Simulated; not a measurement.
A one-shot G0W0 calculation of BN from a database structure with a PAW code, at the level G0W0@PBE with 515 empty bands, a screening cutoff of 300 eV and a 9×9×4 mesh. The geometry is the r2SCAN+rVV10 minimum.

```yaml
crystal:
  lattice:
    - [2.4991928495, 0.0, 0.0]
    - [-1.2495964247, 2.1643644966, 0.0]
    - [0.0, 0.0, 7.0040541075]
  atoms:
    - { symbol: B, position: [0.6666666667, 0.3333333333, 0.75] }
    - { symbol: B, position: [0.3333333333, 0.6666666667, 0.25] }
    - { symbol: "N", position: [0.0, 0.0, 0.75] }
    - { symbol: "N", position: [0.0, 0.0, 0.25] }
kpoints:
  mp_grid: { grid: [9, 9, 4] }
hamiltonian:
  xc: pbe
scf:
  occupations: { method: fixed }
gw:
  n_empty_bands: 515
  ecut_chi: 300
  qp_bands: [v2, c2]
  qp_kpoints: band_edges
  screening: { model: contour_deformation }
```

Some lines of the output have been replaced by numbered gaps.
```
Functional definition: PBE
Crystal: 4 atoms, lattice volume = 37.886 Å³
Basis set: ecut = 420 eV, 713 PW (Γ)
Bands: 12, of which v1, the nominal top of the filled ones, is band 8 counted from 1 (7 counted from 0)
[1]
preconditioner: auto → none  [insulator: Δε(μ)=3.648 eV  ℏωp=24.1 eV]
SCF 1 converged in 6 iterations: F = -1084.797347 eV  dr2 = 1.86e-10
Free energy (F): -1084.797347 eV
Fermi energy:    4.636947 eV
--- Per-component energies (eV) ---
  E_band       = -46.261804
  E_kinetic    = 367.402062
  E_local      = -750.432819
  E_nonlocal   = 115.778946
  E_hartree    = 247.836975
  E_xc         = -184.523534
  E_vxc        = -228.920816
  E_paw        = -413.708428
  E_vpaw       = -45.763452
  E_ewald      = -467.150748
--- G₀W₀: contour deformation, 7 samples at zero and on the imaginary axis and 2 off it, 324 q-points, 515 empty bands' worth ---
    ik  band        ε_KS         Σx   Σc(E_QP)       V_xc       Z   E_QP_lin       E_QP  E_QP is
     0     7      2.9403   -23.6673     2.9109   -19.2265  0.7924     1.3835     1.4105  root
     0     8      2.9403   -23.6673     2.9109   -19.2265  0.7924     1.3835     1.4105  root
     0     9      9.1970    -4.4570    -3.8785    -8.4422  0.8420     9.3038     9.3037  root
     0    10     13.8679    -7.1082    -5.3396   -13.0863  0.7631    14.5151    14.5064  root
     2     7      2.9305   -23.6586     2.9117   -19.2164  0.7924     1.3730     1.4001  root
     2     8      2.9305   -23.6586     2.9117   -19.2164  0.7924     1.3730     1.4001  root
     2     9     11.2618    -5.6733    -4.3464   -10.3551  0.8192  [2]
     2    10     11.2618    -5.6733    -4.3464   -10.3551  0.8192    11.5986    11.5973  root
     3     7      2.4752   -23.5318     3.0194   -18.9649  0.7895     0.8983     0.9276  root
     3     8      2.4987   -23.5583     3.0161   -18.9978  0.7896     0.9251     0.9542  root
     3     9      9.6247    -4.4352    -3.9076    -8.4639  0.8405     9.7459     9.7457  root
     3    10     13.7546    -7.4621    -5.4253   -13.5728  0.7568    14.4504    14.4401  root
     5     7      2.4868   -23.5452     3.0178   -18.9814  0.7896     0.9117     0.9409  root
     5     8      2.4868   -23.5452     3.0178   -18.9814  0.7896  [3]
     5     9     11.5823    -5.7444    -4.3884   -10.4912  0.8162    11.9421    11.9406  root
     5    10     11.5823    -5.7444    -4.3884   -10.4912  0.8162    11.9421    11.9406  root
    12     7      2.5995   -19.1805     2.6526   -15.1915  0.7701     1.2336     1.2631  root
    12     8      3.5586   -20.1618     2.3831   -16.5703  0.7744     2.3309     2.3502  root
    12     9      8.6078    -6.6754    -4.1767   -11.4161  0.8165     9.1747     9.1717  root
    12    10     10.4217    -6.9788    -5.0774   -12.9152  0.7926    11.2912    11.2806  root
    13     7      2.7292   -19.3018     2.6163   -15.3640  0.7709  [4]
    13     8      3.4065   -19.9906     2.4267   -16.3317  0.7739     2.1535     2.1743  root
    13     9      8.8100    -6.6629    -4.2621   -11.5166  0.8148  [5]
    13    10     10.0577    -6.8354    -4.8548   -12.4765  0.7994    10.8519    10.8440  root
    24     7      3.1003   -19.6426     2.5463   -15.7877  0.7733  [6]
    24     8      3.9396   -20.3424     2.2670   -16.8986  0.7768     2.7457     2.7628  root
    24     9      8.3013    -6.3103    -4.1672   -11.0287  0.8194     8.8552     8.8525  root
    24    10     10.0101    -6.7750    -4.9932   -12.6067  0.7971    10.8578    10.8486  root
    25     7      3.2152   -19.7347     2.5099   -15.9323  0.7739     1.8986     1.9226  root
    25     8      3.8078   -20.2306     2.3138   -16.7169  0.7764     2.5897     2.6079  root
    25     9      8.5030    -6.3164    -4.2532   -11.1506  0.8176     9.0871     9.0840  root
    25    10      9.6937    -6.6230    -4.8121   -12.2117  0.8027    10.4775    10.4702  root
    26     7      3.5032   -19.9717     2.4168   -16.3050  0.7752  [7]
    26     8      3.5032   -19.9717     2.4168   -16.3050  0.7752     2.2323     2.2534  root
    26     9      9.0448    -6.4062    -4.4911   -11.5617  0.8118     9.7138     9.7092  root
    26    10      9.0448    -6.4062    -4.4911   -11.5617  0.8118     9.7138     9.7092  root
  […]
```

The points are ik 0 = (0, 0, 0) (Γ), ik 2 = (0, 0, -1/2), ik 3 = (0, 0.111, 0), ik 5 = (0, 0.111, -1/2), ik 12 = (0, 0.444, 0), ik 13 = (0, 0.444, 1/4), ik 24 = (0.111, 0.444, 0), ik 25 = (0.111, 0.444, 1/4), ik 26 = (0.111, 0.444, -1/2), ik 30 = (0.222, 1/3, 0), ik 31 = (0.222, 1/3, 1/4), ik 32 = (0.222, 1/3, -1/2); band 8 is the last filled one.

Q: What stood in the gaps? They hold quasiparticle rows, the symmetry found.

A:
```
[1]
Symmetry: 24 space group operations
Space group: P63/mmc (ITA 194)
[2]
     2     9     11.2618    -5.6733    -4.3464   -10.3551  0.8192    11.5986    11.5973  root
[3]
     5     8      2.4868   -23.5452     3.0178   -18.9814  0.7896     0.9117     0.9409  root
[4]
    13     7      2.7292   -19.3018     2.6163   -15.3640  0.7709     1.3798     1.4077  root
[5]
    13     9      8.8100    -6.6629    -4.2621   -11.5166  0.8148     9.4051     9.4017  root
[6]
    24     7      3.1003   -19.6426     2.5463   -15.7877  0.7733     1.7664     1.7917  root
[7]
    26     7      3.5032   -19.9717     2.4168   -16.3050  0.7752     2.2323     2.2534  root
```
The trailing digits, and the zero of the energies, depend on the potentials and thresholds.

Over the mesh points the PBE gap of 3.66 eV becomes a quasiparticle gap of 5.33 eV (k = (1/3, 1/3, 0) to k = (0.111, 0.444, 0)), a change of +1.67 eV. Renormalisation factors Z lie between 0.76 and 0.84. G0W0 values are finite-basis, finite-mesh values.

It took 50 s on 1 × NVIDIA H100 80GB HBM3 with 4 threads of AMD EPYC 7R13 Processor (Zen 3) (shared host), load about 2.3 per core; peak host memory 2.9 GiB.

The values are computed, spin-unpolarised, and not measurements.
